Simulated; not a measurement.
# BP: the effect of functional

The system is BP.

```
P B
1.0
     3.14523    0.00000    0.00000
    -1.57261    2.72384    0.00000
     0.00000    0.00000    5.21858
P B
2 2
Direct
  0.33333 0.66667 0.37459
  0.66667 0.33333 0.87459
  0.33333 0.66667 0.00041
  0.66667 0.33333 0.50041
```

Measurements of this composition are mostly on another form, of space group No. 216.

The cell isn't the ideal one: volume scaled by 0.96.

Alike in all runs:

| Property | Result |
| --- | --- |
| Program | unnamed code |
| Task | single point |
| Potentials or basis | built-in PAW |
| k mesh | 10 × 10 × 5 |
| Occupations | fermi-dirac, width 0.05 eV |
| Spin | no spin polarisation |

Task: One run gave: gap on the mesh 1.16 eV; pressure 8.0 GPa; largest force 0.03 eV/Å. Which functional did it use?
A. r2SCAN
B. PBEsol
C. LDA

Result: A.

```tsv
functional	cutoff	gap on the mesh (eV)	pressure (GPa)	largest force (eV/Å)
r2SCAN	500 eV (not typed: the program's choice for these potentials)	1.16	8.0	0.03
LDA	420 eV (not typed: the program's choice for these potentials)	0.89	2.3	0.02
PBEsol	420 eV (not typed: the program's choice for these potentials)	0.84	5.8	0.03
```

Caveats: odd divisions of the mesh miss points on the zone boundary, where band edges often lie, so the gap on the mesh can be too wide; the PAW data sets come from PBE, with cores solved anew for the run's functional, which leaves a small shift of forces and pressure.

A k mesh can miss the band edges.

Wall-clock times with 4 atoms in the input: PBEsol single point, 2.1 s; LDA single point, 2.2 s; r2SCAN single point, 3 s. They ran on one thread of Intel Xeon at 2.3 GHz. Launch command: `dft run input.yaml --threads 1 --pin off --max-ram 3584MiB --backend cpu --events-out ev --progress --plain --runs-dir out`. The times give a sense of scale, and aren't a controlled comparison. The hosts were shared, and the program was a development build.
